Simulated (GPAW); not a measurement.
# BN (F-43m) in GPAW: further runs, part 2 of 2

GPAW 26.7.0.

## Step 4: Relaxation of cell and atoms, PBEsol, target pressure 2 GPa, at which the enthalpy is minimised

run.py

```python
from ase import Atoms
from ase.filters import FrechetCellFilter
from ase.io import write
from ase.optimize import BFGS
from ase.units import GPa
from gpaw import GPAW, PW, setup_paths

setup_paths.insert(0, '.')

atoms = Atoms(['N', 'B'],
              cell=[[0.0, 1.813001, 1.813001],
                    [1.813001, 0.0, 1.813001],
                    [1.813001, 1.813001, 0.0]],
              scaled_positions=[[0.25, 0.25, 0.25],
                                [0.0, 0.0, 0.0]],
              pbc=True)

calc = GPAW(mode=PW(800),
            xc='PBEsol',
            kpts={'size': (13, 13, 13), 'gamma': True},
            occupations={'name': 'fermi-dirac', 'width': 0.05},
            nbands=11,
            convergence={'density': 1e-05, 'forces': 0.0001},
            maxiter=150,
            txt='gpaw.txt')
atoms.calc = calc
opt = BFGS(FrechetCellFilter(atoms, scalar_pressure=2 * GPa), trajectory='relax.traj', logfile='-')
done = opt.run(fmax=0.02, steps=60)
calc.write('gs.gpw')
write('result.traj', atoms)
print('Converged:', done)
print('Cell:', atoms.cell.cellpar().round(4))
print('Volume:', round(atoms.get_volume(), 4))
print(atoms.get_scaled_positions().round(5))
```

On the command line:

```console
$ gpaw-setup -f PBEsol B N
$ OMP_NUM_THREADS=1 python run.py
```

The run converged. Its results:

```
Free energy                                            : -18.4559 eV
Relaxed volume                                         : 5.81 Å³/atom
Relaxed cell                                           : a = 2.542 Å, b = 2.542 Å, c = 2.542 Å, α = 60.00°, β = 60.00°, γ = 60.00°
Space group after relaxing (to 0.05 Å)                 : F-43m (No. 216)
Energy change on relaxing (the enthalpy is what falls) : -1.4 meV/atom
Ionic steps                                            : 3
Pressure after relaxing                                : 2.1 GPa
Band gap on the k mesh                                 : 4.38 eV, indirect (least direct gap 8.85 eV)
```

The path:
```csv
step,energy change (eV),largest force (eV/Å),pressure (GPa),volume (Å³)
1,0.0000,0.0000,-7.53,11.92
2,-0.0027,0.0000,-4.73,11.83
3,-0.0027,0.0000,2.14,11.62
```

Final structure:
```yaml
crystal:
  lattice:
    - [0.00000, 1.79771, 1.79771]
    - [1.79771, 0.00000, 1.79771]
    - [1.79771, 1.79771, 0.00000]
  atoms:
    - { symbol: N, position: [0.25000, 0.25000, 0.25000] }
    - { symbol: B, position: [0.00000, 0.00000, 0.00000] }
```

Levels at points of the mesh, in eV from the valence-band top:
| k point | band 2 | band 3 | band 4 | band 5 | band 6 | band 7 |
| --- | --- | --- | --- | --- | --- | --- |
| (0.00, 0.00, 0.00) | 0.00 | 0.00 | 0.00 | 8.85 | 8.85 | 8.85 |

Caveat: the real-space grid changes only in steps as the cell moves; an odd mesh through Γ misses points on the zone boundary, where band edges often lie.

## Step 5: Relaxation of cell and atoms, PBEsol, target pressure 5 GPa, at which the enthalpy is minimised

Edit run.py of step 4 so:

```diff
@@ -26,3 +26,3 @@
 atoms.calc = calc
-opt = BFGS(FrechetCellFilter(atoms, scalar_pressure=2 * GPa), trajectory='relax.traj', logfile='-')
+opt = BFGS(FrechetCellFilter(atoms, scalar_pressure=5 * GPa), trajectory='relax.traj', logfile='-')
 done = opt.run(fmax=0.02, steps=60)
```

On the command line:

```console
$ gpaw-setup -f PBEsol B N
$ OMP_NUM_THREADS=1 python run.py
```

It converged, with:

```
Free energy                                            : -18.4531 eV
Relaxed volume                                         : 5.77 Å³/atom
Relaxed cell                                           : a = 2.536 Å, b = 2.536 Å, c = 2.536 Å, α = 60.00°, β = 60.00°, γ = 60.00°
Space group after relaxing (to 0.05 Å)                 : F-43m (No. 216)
Energy change on relaxing (the enthalpy is what falls) : +0.1 meV/atom
Ionic steps                                            : 3
Pressure after relaxing                                : 5.2 GPa
Band gap on the k mesh                                 : 4.39 eV, indirect (least direct gap 8.88 eV)
```

Step by step:
```csv
step,energy change (eV),largest force (eV/Å),pressure (GPa),volume (Å³)
1,0.0000,0.0000,-7.53,11.92
2,-0.0034,0.0000,-3.83,11.80
3,0.0001,0.0000,5.20,11.53
```

Final structure:
```
CELL_PARAMETERS angstrom
0.00000 1.79316 1.79316
1.79316 0.00000 1.79316
1.79316 1.79316 0.00000
ATOMIC_POSITIONS crystal
N 0.25000 0.25000 0.25000
B 0.00000 0.00000 0.00000
```

Levels at points of the mesh, in eV from the valence-band top:
```
           k point  band 1  band 2  band 3  band 4  band 5  band 6  band 7
(0.00, 0.00, 0.00)  -20.52    0.00    0.00    0.00    8.88    8.88    8.88
```

Caveat: the real-space grid changes only in steps as the cell moves; an odd mesh through Γ misses points on the zone boundary, where band edges often lie.

## Step 6: Summary

| task | level | potentials or basis | cell | k mesh | cutoff (eV) | maxiter | convergence | optimizer | fmax | max steps | gap on the mesh (eV) | pressure (GPa) |
| --- | --- | --- | --- | --- | --- | --- | --- | --- | --- | --- | --- | --- |
| single point | PBE | GPAW PAW data sets (gpaw-data 1.2.1), pw | as given | 10 × 10 × 10 | 600 | 120 | default | - | - | - | 4.44 | -12.6 |
| relaxation of cell and atoms | PBEsol | PAW data sets generated in the run's folder for this functional, pw | relaxed | 13 × 13 × 13 | 800 | 150 | density=1e-05 forces=0.0001 | BFGS | 0.02 eV/Å | 60 | 4.38 | 0.1 |
| relaxation of cell and atoms | PBEsol | PAW data sets generated in the run's folder for this functional, pw | relaxed to 2 GPa | 13 × 13 × 13 | 800 | 150 | density=1e-05 forces=0.0001 | BFGS | 0.02 eV/Å | 60 | 4.38 | 2.1 |
| relaxation of cell and atoms | PBEsol | PAW data sets generated in the run's folder for this functional, pw | relaxed to 5 GPa | 13 × 13 × 13 | 800 | 150 | density=1e-05 forces=0.0001 | BFGS | 0.02 eV/Å | 60 | 4.39 | 5.2 |

Alike in all rows: no spin polarisation; smearing fermi-dirac 0.05 eV.

Caveats: the real-space grid changes only in steps as the cell moves (some runs); an odd mesh through Γ misses points on the zone boundary, where band edges often lie (some runs); the cutoff is short for stress and forces, so pressures can be off by a GPa or more (some runs).

Total energies depend on the potentials used, so only differences within one code and one set of settings carry meaning.

## Step 7: Against experiment

Step 2. Measured gap of BN: 6.4 eV (indirect; 300 K; a printed reference work, monograph). This calculation gives 4.44 eV (-1.96 eV). The value is that of PBE on a finite k mesh, which can miss the band edges, without temperature or zero-point motion. Semilocal functionals fall short of measured gaps as a rule. The cell is a database's relaxed one, not the measured one, which moves gaps too.
